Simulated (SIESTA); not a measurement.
Crystal: Cu2Se.

```
Se Cu
1.0
     0.00000    2.90101    2.90101
     2.90101    0.00000    2.90101
     2.90101    2.90101    0.00000
Se Cu
1 2
Cartesian
  0.0000 0.0000 0.0000
  1.4505 1.4505 1.4505
  4.3515 4.3515 4.3515
```

The cell comes from a database or a generator and needn't be the stable form of this composition.

- Program: SIESTA 5.4.2
- Task: single point
- Functional: PBE
- Potentials or basis: PseudoDojo 0.4 standard (PBE files)
- Basis: DZP (energy shift 0.002 Ry)
- Grid cutoff: 800 Ry
- Energy shift: 0.002 Ry
- k mesh: 8 × 8 × 8
- Occupations: fermi-dirac, width 0.05 eV
- Spin: no spin polarisation

On this cell: pressure 5.8 GPa; largest force zero by symmetry; band gap on the k mesh none (metal or under the smearing width).

The same run follows on a disturbed copy (atoms moved at random, drawn with an rms of 0.05 Å):

```
Se Cu
1.0
     0.00000    2.90101    2.90101
     2.90101    0.00000    2.90101
     2.90101    2.90101    0.00000
Se Cu
1 2
Direct
  0.99785 0.00728 0.99488
  0.26731 0.24320 0.24375
  0.73232 0.76038 0.75376
```

Problem. What changes?

Solution. The energy (extrapolated to zero smearing) moves by +4.8 meV/atom; pressure 6.1 GPa; largest force 0.259 eV/Å; band gap on the k mesh none (metal or under the smearing width).

Forces in eV/Å, atoms in the order of the input:
```
Se  -0.019  0.045 -0.008
Cu   0.163 -0.167 -0.112
Cu  -0.144  0.121  0.122
```

Stress tensor (GPa, compression positive):
```
 6.08 -1.13 -1.51
-1.13  6.06  1.65
-1.51  1.65  6.08
```

Caveats: semicore shells carry a single zeta, which can move pressures by several GPa and volumes by a few percent; the basis of atomic orbitals isn't converged, which shifts pressures, moduli and gaps; the run has no spin polarisation.

Run times: of two timed runs behind this (PBE single point; inputs of 3 atoms), the shorter took 42 s of wall time and the longer 49 s, on one thread of Arm Neoverse V2. Launch command: `siesta < Cu2Se.fdf > Cu2Se.out 2>&1`. The hosts were shared, so the times are rough.
